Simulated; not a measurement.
Density of states of Te2W (P6_3/mmc, a = 3.500 Å, b = 3.500 Å, c = 13.743 Å, α = 90.00°, β = 90.00°, γ = 120.00°), in states per eV and primitive cell, averaged over bins of 0.3 eV. All numbers below come from DFT PBE+D3(BJ), scalar-relativistic, plane waves, PAW.

Settings: cutoff 420 eV, Γ-centred mesh 9×9×2 on the computed 6-atom cell, Gaussian smearing of 0.02 eV; no spin polarisation.

The cell is relaxed at this level. The states (both spins) are summed by tetrahedra on a 14×14×3 mesh at the self-consistent density. Energies are bin centres; the table starts no lower than −8 eV and ends at 6 eV, or lower where the solved bands end.

The gap is 0.69 eV at this level, with the zero inside it.

| E − E_F (eV) | total | Te 5p | W 5d | W 6s | Te 5s |
| --- | --- | --- | --- | --- | --- |
| -6.90 | 0.22 | 0.15 | 0.03 | 0.02 | 0.01 |
| -6.60 | 1.32 | 0.92 | 0.17 | 0.16 | 0.05 |
| -6.30 | 2.23 | 1.55 | 0.30 | 0.26 | 0.09 |
| -6.00 | 3.52 | 2.37 | 0.57 | 0.40 | 0.14 |
| -5.70 | 3.79 | 2.56 | 0.76 | 0.25 | 0.16 |
| -5.40 | 5.59 | 3.95 | 1.27 | 0.12 | 0.17 |
| -5.10 | 3.75 | 2.54 | 0.80 | 0.16 | 0.19 |
| -4.80 | 2.47 | 1.56 | 0.53 | 0.16 | 0.18 |
| -4.50 | 4.57 | 2.93 | 1.16 | 0.15 | 0.25 |
| -4.20 | 4.35 | 2.77 | 1.15 | 0.12 | 0.22 |
| -3.90 | 5.04 | 3.02 | 1.51 | 0.13 | 0.27 |
| -3.60 | 3.94 | 2.40 | 1.26 | 0.07 | 0.14 |
| -3.30 | 4.93 | 2.93 | 1.71 | 0.05 | 0.15 |
| -3.00 | 4.98 | 2.55 | 2.21 | 0.04 | 0.09 |
| -2.70 | 4.97 | 2.69 | 1.97 | 0.05 | 0.14 |
| -2.40 | 7.29 | 4.20 | 2.62 | 0.06 | 0.26 |
| -2.10 | 7.24 | 3.84 | 3.01 | 0.04 | 0.15 |
| -1.80 | 6.48 | 3.14 | 2.98 | 0.05 | 0.09 |
| -1.50 | 3.67 | 1.42 | 2.12 | 0.01 | 0.03 |
| -1.20 | 6.14 | 2.60 | 3.21 | 0.07 | 0.10 |
| -0.90 | 5.23 | 2.08 | 2.81 | 0.11 | 0.08 |
| -0.60 | 1.60 | 0.59 | 0.89 | 0.02 | 0.05 |
| -0.30 | 0.01 | 0.00 | 0.01 | 0.00 | 0.00 |
| 0.00 | 0.00 | 0.00 | 0.00 | 0.00 | 0.00 |
| 0.30 | 0.06 | 0.02 | 0.04 | 0.00 | 0.00 |
| 0.60 | 1.26 | 0.35 | 0.79 | 0.01 | 0.04 |
| 0.90 | 4.00 | 0.89 | 2.70 | 0.12 | 0.09 |
| 1.20 | 6.17 | 1.43 | 4.21 | 0.15 | 0.10 |
| 1.50 | 9.46 | 2.15 | 6.40 | 0.38 | 0.15 |
| 1.80 | 5.59 | 2.01 | 3.03 | 0.12 | 0.13 |
| 2.10 | 6.31 | 2.68 | 3.00 | 0.08 | 0.17 |
| 2.40 | 4.60 | 2.11 | 1.83 | 0.18 | 0.13 |
| 2.70 | 3.09 | 1.33 | 1.04 | 0.31 | 0.09 |
| 3.00 | 6.58 | 2.98 | 2.35 | 0.45 | 0.23 |
| 3.30 | 3.58 | 1.36 | 1.08 | 0.54 | 0.11 |
| 3.60 | 3.53 | 1.43 | 1.06 | 0.44 | 0.10 |
| 3.90 | 2.24 | 0.80 | 0.55 | 0.39 | 0.06 |
| 4.20 | 2.49 | 0.74 | 0.50 | 0.51 | 0.08 |
| 4.50 | 1.81 | 0.50 | 0.32 | 0.39 | 0.06 |
| 4.80 | 1.53 | 0.31 | 0.12 | 0.37 | 0.04 |
| 5.10 | 1.70 | 0.29 | 0.09 | 0.38 | 0.05 |
| 5.40 | 2.37 | 0.36 | 0.10 | 0.48 | 0.09 |
| 5.70 | 3.33 | 0.46 | 0.11 | 0.62 | 0.14 |

The columns after the total are the main Löwdin projections on the occupied valence shells of the potentials; 1 other is left out. The rest of the total lies in those, in shells that are empty in the free atom, which aren't projected, and between the atoms.

Spin-orbit coupling is left out, which matters for the bands of heavy elements.

This form isn't the usual stable structure of the compound.

Cost: 1 run of about 1.9 core-minutes, on Arm Neoverse V1 (shared hosts).